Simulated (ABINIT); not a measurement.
# MnGaGe (P4/nmm) in ABINIT: reference runs

How does MnGaGe come out in PBE? The cell is run as given.

All numbers are computed with ABINIT 10.8.3 (patched build); they aren't measurements. Logs are shortened: lines on timing, memory, paths and dates and some standing lists are left out, and cuts for length are marked. The log counts tension as positive stress, the text compression.

### 1 The structure

The structure is tetragonal, space group P4/nmm (No. 129). Conventional cell: a = 3.946 Å, b = 3.946 Å, c = 5.911 Å, α = 90.00°, β = 90.00°, γ = 90.00°. Around Ge (site symmetry 4mm) lie 5 Ga at 2.50 to 2.79 Å and 4 Mn at 2.58 Å. Around Ga (site symmetry 4mm) lie 5 Ge at 2.50 to 2.79 Å and 4 Mn at 2.64 Å. Mn (site symmetry -4m2) has 4 Ge at 2.58 Å and 4 Ga at 2.64 Å and 4 Mn at 2.79 Å as nearest neighbours.

The cell is a database's computed one.

### 2 Single point, PBE, collinear spin, ferromagnetic start

Contents of run.abi:

```
pp_dirpath "./"
pseudos "Ge.GGA_PBE-JTH.xml, Ga.GGA_PBE-JTH.xml, Mn.GGA_PBE-JTH.xml"

structure "poscar:POSCAR"
natom 6

ecut 26.0
pawecutdg 48.0
pawxcdev 0

kptopt 1
ngkpt 7 7 5
nshiftk 1
shiftk 0.0 0.0 0.0

ixc 11

nband 53
occopt 3
tsmear 0.00183747

nsppol 2
spinat
     0.0000000000     0.0000000000     0.0000000000
     0.0000000000     0.0000000000     0.0000000000
     0.0000000000     0.0000000000     0.0000000000
     0.0000000000     0.0000000000     0.0000000000
     0.0000000000     0.0000000000     4.0000000000
     0.0000000000     0.0000000000     4.0000000000

nstep 100
tolvrs 1.0e-9

iomode 3
prtwf 0
prtden 0
prteig 0
prtebands 0
enunit 1
```

Contents of POSCAR:

```
MnGaGe
1.0
    3.9459570000      0.0000000000      0.0000000000
    0.0000000000      3.9459570000      0.0000000000
    0.0000000000      0.0000000000      5.9108820000
Ge Ga Mn
2 2 2
Direct
    0.5000000000      0.0000000000      0.7190530000  Ge
    0.0000000000      0.5000000000      0.2809470000  Ge
    0.5000000000      0.0000000000      0.2962270000  Ga
    0.0000000000      0.5000000000      0.7037730000  Ga
    0.5000000000      0.5000000000      0.0000000000  Mn
    0.0000000000      0.0000000000      0.0000000000  Mn
```

Potentials or basis: JTH PAW PBE v2.0.

On the command line:

```
mpirun --bind-to none -np 4 abinit run.abi > log 2>&1
```

run.abo:

```text
.Version 10.8.3 of ABINIT
 Symmetries : space group P4/n m m (#129); Bravais tP (primitive tetrag.)
================================================================================
 Values of the parameters that define the memory need of the present run
     intxc =       0    ionmov =       0      iscf =      17    lmnmax =      18
     lnmax =       6     mgfft =      54  mpssoang =       3    mqgrid =    3484
     natom =       6  nloc_mem =       2    nspden =       2   nspinor =       1
    nsppol =       2      nsym =      16    n1xccc =       1    ntypat =       3
    occopt =       3   xclevel =       2
       mpw =        3957          nfft =       69984          nkpt =          30
Pmy_natom=         2
 PAW method is used; the additional fine FFT grid is defined by:
   mgfftf=        72    nfftf =    165888
================================================================================
================================================================================

--------------------------------------------------------------------------------
------------- Echo of variables that govern the present computation ------------
--------------------------------------------------------------------------------
 -outvars: echo values of preprocessed input variables --------
            acell      1.0000000000E+00  1.0000000000E+00  1.0000000000E+00 Bohr
              amu      7.26100000E+01  6.97230000E+01  5.49380500E+01
             ecut      2.60000000E+01 Hartree
           enunit           1
              ixc          11
         kptrlatt        7    0    0      0    7    0      0    0    5
          kptrlen      5.21974462E+01
            natom           6
            nband          53
            ngfft          36      36      54
          ngfftdg          48      48      72
             nkpt          30
           nspden           2
           nsppol           2
            nstep         100
             nsym          16
           ntypat           3
           occopt           3
        pawecutdg      4.80000000E+01 Hartree
         pawxcdev           0
           prtden           0
        prtebands           0
           prteig           0
            prtwf           0
            rprim      7.4567780346E+00  0.0000000000E+00  0.0000000000E+00
                       0.0000000000E+00  7.4567780346E+00  0.0000000000E+00
                       0.0000000000E+00  0.0000000000E+00  1.1169948143E+01
          spgroup         129
           spinat      0.0000000000E+00  0.0000000000E+00  0.0000000000E+00
                       0.0000000000E+00  0.0000000000E+00  0.0000000000E+00
                       0.0000000000E+00  0.0000000000E+00  0.0000000000E+00
                       0.0000000000E+00  0.0000000000E+00  0.0000000000E+00
                       0.0000000000E+00  0.0000000000E+00  4.0000000000E+00
                       0.0000000000E+00  0.0000000000E+00  4.0000000000E+00
           tolvrs      1.00000000E-09
           tsmear      1.83747000E-03 Hartree
            typat      1  1  2  2  3  3
           useylm           1
           xangst      1.9729785000E+00  0.0000000000E+00  4.2502374347E+00
                       0.0000000000E+00  1.9729785000E+00  1.6606445653E+00
                       1.9729785000E+00  0.0000000000E+00  1.7509628422E+00
                       0.0000000000E+00  1.9729785000E+00  4.1599191578E+00
                       1.9729785000E+00  1.9729785000E+00  0.0000000000E+00
                       0.0000000000E+00  0.0000000000E+00  0.0000000000E+00
            xcart      3.7283890173E+00  0.0000000000E+00  8.0317847218E+00
                       0.0000000000E+00  3.7283890173E+00  3.1381634208E+00
                       3.7283890173E+00  0.0000000000E+00  3.3088402284E+00
                       0.0000000000E+00  3.7283890173E+00  7.8611079141E+00
                       3.7283890173E+00  3.7283890173E+00  0.0000000000E+00
                       0.0000000000E+00  0.0000000000E+00  0.0000000000E+00
             xred      5.0000000000E-01  0.0000000000E+00  7.1905300000E-01
                       0.0000000000E+00  5.0000000000E-01  2.8094700000E-01
                       5.0000000000E-01  0.0000000000E+00  2.9622700000E-01
                       0.0000000000E+00  5.0000000000E-01  7.0377300000E-01
                       5.0000000000E-01  5.0000000000E-01  0.0000000000E+00
                       0.0000000000E+00  0.0000000000E+00  0.0000000000E+00
            znucl       32.00000   31.00000   25.00000

================================================================================

 chkinp: Checking input parameters for consistency.
[... 165 lines left out ...]
    2       0.000000000000      0.000000000000      0.031323316806
    3       0.000000000000      0.000000000000      0.026084876721
    4       0.000000000000      0.000000000000     -0.026084876721
    5       0.000000000000      0.000000000000      0.000000000000
    6       0.000000000000      0.000000000000      0.000000000000

 cartesian coordinates (angstrom) at end:
    1      1.97297850000000     0.00000000000000     4.25023743474600
    2      0.00000000000000     1.97297850000000     1.66064456525400
    3      1.97297850000000     0.00000000000000     1.75096284221400
    4      0.00000000000000     1.97297850000000     4.15991915778600
    5      1.97297850000000     1.97297850000000     0.00000000000000
    6      0.00000000000000     0.00000000000000     0.00000000000000

 cartesian forces (hartree/bohr) at end:
    1      0.00000000000000     0.00000000000000     0.00280424908031
    2      0.00000000000000     0.00000000000000    -0.00280424908031
    3      0.00000000000000     0.00000000000000    -0.00233527285789
    4      0.00000000000000     0.00000000000000     0.00233527285789
    5      0.00000000000000    -0.00000000000000     0.00000000000000
    6     -0.00000000000000     0.00000000000000     0.00000000000000
 frms,max,avg= 1.2164298E-03 2.8042491E-03   0.000E+00  0.000E+00  0.000E+00 h/b

 cartesian forces (eV/Angstrom) at end:
    1      0.00000000000000     0.00000000000000     0.14420028552574
    2      0.00000000000000     0.00000000000000    -0.14420028552574
    3      0.00000000000000     0.00000000000000    -0.12008455855540
    4      0.00000000000000     0.00000000000000     0.12008455855540
    5      0.00000000000000    -0.00000000000000     0.00000000000000
    6     -0.00000000000000     0.00000000000000     0.00000000000000
 frms,max,avg= 6.2551333E-02 1.4420029E-01   0.000E+00  0.000E+00  0.000E+00 e/A
 length scales=  1.000000000000  1.000000000000  1.000000000000 bohr
              =  0.529177210544  0.529177210544  0.529177210544 angstroms
 Fermi (or HOMO) energy (eV) =   8.89963   Average Vxc (eV)= -11.08408
 Eigenvalues (   eV  ) for nkpt=  30  k points, SPIN UP:
 kpt#   1, nband= 53, wtk=  0.00408, kpt=  0.0000  0.0000  0.0000 (reduced coord)
 -71.48618  -71.46292  -40.30778  -40.30778  -40.21814  -40.19786  -40.19786  -40.19197
 -15.84663  -15.84142  -15.83914  -15.83476  -15.80332  -15.80332  -15.79655  -15.79655
 -15.79416  -15.78931   -6.27361   -6.25359   -6.22821   -6.22200   -6.20176   -6.19910
  -6.19910   -6.17645   -6.17300   -6.17300   -3.55716   -0.37831    2.28523    3.08321
   5.12046    5.12046    5.97422    6.08376    6.08376    6.23854    6.93489    7.19307
   7.32722    7.32722    7.77493    8.18616    9.01335   11.33956   11.33956   12.40044
  12.50262   13.59594   13.59594   13.75445   13.96992
 prteigrs : prtvol=0 or 1, do not print more k-points.

 Eigenvalues (   eV  ) for nkpt=  30  k points, SPIN DOWN:
 kpt#   1, nband= 53, wtk=  0.00408, kpt=  0.0000  0.0000  0.0000 (reduced coord)
 -69.11134  -69.08595  -37.99482  -37.99482  -37.89000  -37.87193  -37.87193  -37.86029
 -15.85658  -15.85645  -15.85219  -15.85117  -15.81453  -15.81453  -15.81044  -15.80777
 -15.80777  -15.80555   -6.28990   -6.25325   -6.23533   -6.22844   -6.21521   -6.20357
  -6.20357   -6.19126   -6.17699   -6.17699   -3.55990   -0.42488    2.47651    3.68894
   6.08138    6.08138    6.18661    6.18661    6.78717    7.09737    8.09176    8.39872
   8.59930    9.44833    9.44833   10.52324   10.55999   12.33895   12.33895   13.20000
  13.33439   13.81638   13.81638   13.99011   14.49685
 prteigrs : prtvol=0 or 1, do not print more k-points.

--- !EnergyTerms
iteration_state     : {dtset: 1, }
comment             : Components of total free energy in Hartree
kinetic             :  4.86083514977166E+01
hartree             :  1.28735075408365E+02
xc                  : -1.54475032102927E+01
Ewald energy        : -3.48311227615727E+02
psp_core            :  1.99413587121909E+01
local_psp           : -3.70843208238274E+02
PAW spherical_terms : -2.16599615397754E+01
internal            : -5.58977114985797E+02
'-kT*entropy'       : -9.33251351538021E-04
total_energy        : -5.58978048237148E+02
total_energy_eV     : -1.52105675736056E+04
...

--- !EnergyTermsDC
iteration_state     : {dtset: 1, }
comment             : '"Double-counting" decomposition of free energy'
band_energy         : -3.88327263572205E+01
Ewald energy        : -3.48311227615727E+02
psp_core            :  1.99413587121909E+01
xc_dc               : -1.24374083560810E+02
PAW spherical_terms : -6.74004305282563E+01
internal            : -5.58977109349823E+02
'-kT*entropy'       : -9.33251351538021E-04
total_energy_dc     : -5.58978042601175E+02
total_energy_dc_eV  : -1.52105674202430E+04
...

--- !EnergyTermsWithPAWCore
iteration_state     : {dtset: 1, }
comment             : 'Components of total free energy, including PAW core contributions'
Total energy        : -1.04033867084052E+04
Total energy DC     : -1.04033867027692E+04
Total energy (eV)   : -2.83090573988719E+05
Total energy DC (eV): -2.83090573835356E+05
...

 Cartesian components of stress tensor (hartree/bohr^3)
  sigma(1 1)=  1.50383828E-05  sigma(3 2)=  0.00000000E+00
  sigma(2 2)=  1.50383828E-05  sigma(3 1)=  0.00000000E+00
  sigma(3 3)=  1.71421483E-05  sigma(2 1)=  0.00000000E+00

-Cartesian components of stress tensor (GPa)         [Pressure= -4.6308E-01 GPa]
- sigma(1 1)=  4.42444498E-01  sigma(3 2)=  0.00000000E+00
- sigma(2 2)=  4.42444498E-01  sigma(3 1)=  0.00000000E+00
- sigma(3 3)=  5.04339417E-01  sigma(2 1)=  0.00000000E+00

== END DATASET(S) ==============================================================
================================================================================

 -outvars: echo values of variables after computation  --------
            acell      1.0000000000E+00  1.0000000000E+00  1.0000000000E+00 Bohr
           etotal     -5.5897804260E+02
            fcart      7.0527413811E-32  2.6447780179E-32  2.8042490803E-03
                       7.0527413811E-32  2.6447780179E-32 -2.8042490803E-03
                       7.0527413811E-32  2.6447780179E-32 -2.3352728579E-03
                       7.0527413811E-32  2.6447780179E-32  2.3352728579E-03
                       7.0527413811E-32 -1.3223890090E-31  7.2280144832E-20
                      -3.5263706906E-31  2.6447780179E-32  7.2280144832E-20
            rprim      7.4567780346E+00  0.0000000000E+00  0.0000000000E+00
                       0.0000000000E+00  7.4567780346E+00  0.0000000000E+00
                       0.0000000000E+00  0.0000000000E+00  1.1169948143E+01
           strten      1.5038382813E-05  1.5038382813E-05  1.7142148349E-05
                       0.0000000000E+00  0.0000000000E+00  0.0000000000E+00
           xangst      1.9729785000E+00  0.0000000000E+00  4.2502374347E+00
                       0.0000000000E+00  1.9729785000E+00  1.6606445653E+00
                       1.9729785000E+00  0.0000000000E+00  1.7509628422E+00
                       0.0000000000E+00  1.9729785000E+00  4.1599191578E+00
                       1.9729785000E+00  1.9729785000E+00  0.0000000000E+00
                       0.0000000000E+00  0.0000000000E+00  0.0000000000E+00
             xred      5.0000000000E-01  0.0000000000E+00  7.1905300000E-01
                       0.0000000000E+00  5.0000000000E-01  2.8094700000E-01
                       5.0000000000E-01  0.0000000000E+00  2.9622700000E-01
                       0.0000000000E+00  5.0000000000E-01  7.0377300000E-01
                       5.0000000000E-01  5.0000000000E-01  0.0000000000E+00
                       0.0000000000E+00  0.0000000000E+00  0.0000000000E+00
 Calculation completed.
```

It took 4.4 min on 4 MPI ranks of Arm Neoverse V2, shared host; peak memory 0.96 GiB.

What came out:

- Free energy: -15210.5674 eV
- Pressure: -0.5 GPa
- Largest force: 0.144 eV/Å
- Band gap on the k mesh: none (metal or under the smearing width)
- Net moment: 4.20 μB per cell
- Site moments: Ge -0.07; Ga -0.03; Mn +2.14 μB
- Valence electrons inside the program's atomic spheres: Ge 12.37; Ga 11.06; Mn 13.25

Forces in eV/Å, atoms in the order of the input:
```
Ge   0.000  0.000  0.144
Ge   0.000  0.000 -0.144
Ga   0.000  0.000 -0.120
Ga   0.000  0.000  0.120
Mn   0.000  0.000  0.000
Mn   0.000  0.000  0.000
```

Levels at points of the mesh, in eV from the Fermi level:
Spin up:
| k point | band 42 | band 43 | band 44 | band 45 | band 46 | band 47 |
| --- | --- | --- | --- | --- | --- | --- |
| (0.00, 0.00, 0.00) | -1.57 | -1.12 | -0.71 | 0.11 | 2.44 | 2.44 |
Spin down:
| k point | band 36 | band 37 | band 38 | band 39 | band 40 | band 41 | band 42 | band 43 | band 44 | band 45 |
| --- | --- | --- | --- | --- | --- | --- | --- | --- | --- | --- |
| (0.00, 0.00, 0.00) | -2.71 | -2.11 | -1.80 | -0.81 | -0.50 | -0.30 | 0.55 | 0.55 | 1.62 | 1.66 |
